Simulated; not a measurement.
# Ca2MgWO6: what a change does to the field gradients

Base: a COD entry whose atoms were relaxed with PBE, the cell held.

```yaml
crystal:
  lattice:
    - [5.41990, 0.00000, 0.00000]
    - [0.00000, 5.54790, 0.00000]
    - [-5.40751, 0.00000, 7.71469]
  atoms:
    - { symbol: Ca, position: [0.76400, 0.94962, 0.75230] }
    - { symbol: Ca, position: [0.23600, 0.44962, 0.74770] }
    - { symbol: Ca, position: [0.23600, 0.05038, 0.24770] }
    - { symbol: Ca, position: [0.76400, 0.55038, 0.25230] }
    - { symbol: Mg, position: [0.00000, 0.50000, 0.00000] }
    - { symbol: Mg, position: [0.00000, 0.00000, 0.50000] }
    - { symbol: W, position: [0.50000, 0.00000, 0.00000] }
    - { symbol: W, position: [0.50000, 0.50000, 0.50000] }
    - { symbol: O, position: [0.16821, 0.19583, 0.95500] }
    - { symbol: O, position: [0.83179, 0.69583, 0.54500] }
    - { symbol: O, position: [0.83179, 0.80417, 0.04500] }
    - { symbol: O, position: [0.16821, 0.30417, 0.45500] }
    - { symbol: O, position: [0.25747, 0.71489, 0.94942] }
    - { symbol: O, position: [0.74253, 0.21489, 0.55058] }
    - { symbol: O, position: [0.74253, 0.28511, 0.05058] }
    - { symbol: O, position: [0.25747, 0.78511, 0.44942] }
    - { symbol: O, position: [0.64928, 0.97170, 0.24074] }
    - { symbol: O, position: [0.35072, 0.47170, 0.25926] }
    - { symbol: O, position: [0.35072, 0.02830, 0.75926] }
    - { symbol: O, position: [0.64928, 0.52830, 0.74074] }
```

Atom numbers follow the list; atoms alike are taken as one site, whose name carries the number of the first.

All values are calculated (DFT, PBE, plane waves and PAW, scalar-relativistic, 420 eV cutoff, Γ-centred 5×4×3 k-points, Fermi–Dirac smearing 0.02 eV), not measured.

(1) Variant: atom 1 (Ca) moved by 0.15 Å along (-0.076, -0.129, 0.015) Å. What happens to the gradients (10²¹ V/m²)?

Results:

(1) 

```tsv
site	atoms	V_zz base	η base	V_zz variant	η variant
Ca1	1	-2.15	0.17	2.10	0.92
Ca3	3	-2.15	0.17	-2.10	0.18
Ca4	4	-2.15	0.17	-2.18	0.17
W7	7	-3.10	0.68	-3.11	0.75
W8	8	-3.10	0.68	-2.75	0.97
O9	9	-1.29	0.37	-1.13	0.35
O10	10	-1.29	0.37	-1.36	0.60
O11	11	-1.29	0.37	-1.27	0.42
O12	12	-1.29	0.37	-1.40	0.29
O13	13	-1.46	0.46	-1.41	0.77
O14	14	-1.46	0.46	-1.25	0.37
O16	16	-1.46	0.46	-1.39	0.48
O19	19	1.08	0.72	-1.22	0.97
O20	20	1.08	0.72	1.46	0.53
```

The largest change of V_zz along a kept axis is on O20, from 1.08 to 1.46. The whole tensor moves most on Ca1, by 1.25 along its most changed direction. In per cent, |V_zz| changes by -2 to +1 on Ca, -12 to 0 on W, -15 to +35 on O (all sites that start above 0.5, bar those whose gradient vanishes or changes sign or whose main axis turns by over 40°). Where |V_zz| stays above 0.1 and the axes keep their order, η moves most on O13, from 0.46 to 0.77. On Ca1, O19, Mg5 (not all in the table) the largest principal value lies along another axis in the second run, so the two V_zz can't be compared directly. The table leaves out 6 of the 20 sites, with |V_zz| up to 2.16; their tensors move by 0.09 at most along any direction. The statements above cover all sites. The number of symmetry-distinct sites goes from 6 to 20.

Without spin–orbit coupling the gradients at and beside W can be off by some per cent, at some sites by more.
For the variant: The atoms aren't relaxed after the move (largest force 1.2 eV/Å).

Cost: of two timed runs behind this (inputs of 20 atoms), the shorter needed 2.1 min of wall time and the longer 4.1 min, on one thread of AMD EPYC 7R43 (Zen 3). Launch command: `dft run input.yaml --threads 1 --pin off --max-ram 3072MiB --backend cpu --events-out ev --progress --plain --runs-dir out`. The hosts were shared, so the times are rough. The program was a development build.
